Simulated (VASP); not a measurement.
Wanted: the native input for a VASP 6.6.1 run.

* Task: band structure
* Functional: PBE
* Potentials or basis: VASP PAW PBE potentials, release 64 (Ir, La, Ge_d)
* Cutoff: 900 eV
* k mesh: 6 × 6 × 6
* Occupations: fermi-dirac, width 0.05 eV
* Spin: no spin polarisation
* Further INCAR settings: ALGO = Normal; EDIFF = 1e-06

LaGe3Ir:

```
Ir La Ge
1.0
    -2.22362    2.22362    5.05176
     2.22362   -2.22362    5.05176
     2.22362    2.22362   -5.05176
Ir La Ge
1 1 3
Direct
  0.23877 0.23877 0.00000
  0.57853 0.57853 0.00000
  0.00049 0.00049 0.00000
  0.84263 0.34263 0.50000
  0.34263 0.84263 0.50000
```

The cell is a database's computed one.

These files were run (other wordings do the same):

POSCAR

```
LaGe3Ir
1.0
   -2.2236166581      2.2236166581      5.0517630417
    2.2236166581     -2.2236166581      5.0517630417
    2.2236166581      2.2236166581     -5.0517630417
Ir La Ge
1 1 3
Direct
    0.2387701500      0.2387701500      0.0000000000
    0.5785260100      0.5785260100      0.0000000000
    0.0004854700      0.0004854700      0.0000000000
    0.8426279300      0.3426279300      0.5000000000
    0.3426279300      0.8426279300      0.5000000000
```

INCAR.step1

```
  PREC = Accurate
  ENCUT = 900
  EDIFF = 1E-6
  ISMEAR = -1
  SIGMA = 0.05
  LREAL = False
  LASPH = True
  NELM = 80
  ALGO = Normal
  ISIF = 2
  LWAVE = False
  LCHARG = True
  LMAXMIX = 6
  GGA = PE
```

KPOINTS.step1

```
Automatic mesh
0
Gamma
  6 6 6
```

INCAR.step2

```
  PREC = Accurate
  ENCUT = 900
  EDIFF = 1E-6
  ISMEAR = 0
  SIGMA = 0.05
  LREAL = False
  LASPH = True
  NELM = 80
  ALGO = Normal
  ISIF = 2
  LWAVE = False
  LCHARG = False
  LMAXMIX = 6
  GGA = PE
  ICHARG = 11
```

KPOINTS.step2

```
path GXYSGZS1NPY1Z,XP
15
line-mode
reciprocal
 0.0000000000  0.0000000000  0.0000000000  G
 0.5000000000 -0.5000000000  0.0000000000  X

 0.5000000000 -0.5000000000  0.0000000000  X
 0.5000000000 -0.5000000000  0.0968732565  Y

 0.5000000000 -0.5000000000  0.0968732565  Y
 0.2984366283 -0.2984366283  0.2984366283  S

 0.2984366283 -0.2984366283  0.2984366283  S
 0.0000000000  0.0000000000  0.0000000000  G

 0.0000000000  0.0000000000  0.0000000000  G
 0.5000000000  0.5000000000 -0.5000000000  Z

 0.5000000000  0.5000000000 -0.5000000000  Z
 0.7015633717  0.2984366283 -0.2984366283  S1

 0.7015633717  0.2984366283 -0.2984366283  S1
 0.5000000000  0.0000000000  0.0000000000  N

 0.5000000000  0.0000000000  0.0000000000  N
 0.7500000000 -0.2500000000 -0.2500000000  P

 0.7500000000 -0.2500000000 -0.2500000000  P
 0.9031267435  0.0968732565 -0.5000000000  Y1

 0.9031267435  0.0968732565 -0.5000000000  Y1
 0.5000000000  0.5000000000 -0.5000000000  Z

 0.5000000000 -0.5000000000  0.0000000000  X
 0.7500000000 -0.2500000000 -0.2500000000  P
```

Potentials or basis: VASP PAW PBE potentials, release 64 (Ir, La, Ge_d).

The run is started by

```bash
$ cat potpaw_PBE.64/Ir/POTCAR potpaw_PBE.64/La/POTCAR potpaw_PBE.64/Ge_d/POTCAR > POTCAR
$ cp INCAR.step1 INCAR
$ cp KPOINTS.step1 KPOINTS
$ mpirun -np 1 vasp_std > vasp.out
$ cp INCAR.step2 INCAR
$ cp KPOINTS.step2 KPOINTS
$ mpirun -np 1 vasp_std > vasp.out
```

It gave:

- Band gap along the path: none (metal or under the smearing width)

Caveat: the log is that of the step along the path at fixed density, whose energy, stress, charges and moments have no meaning; spin-orbit coupling is left out, which moves the levels of the heavy elements.

Run time: 34 min on 1 thread of Intel(R) Xeon(R) Platinum 8259CL CPU @ 2.50GHz (Skylake/Cascade Lake), on a shared host, peak memory 1.6 GiB.
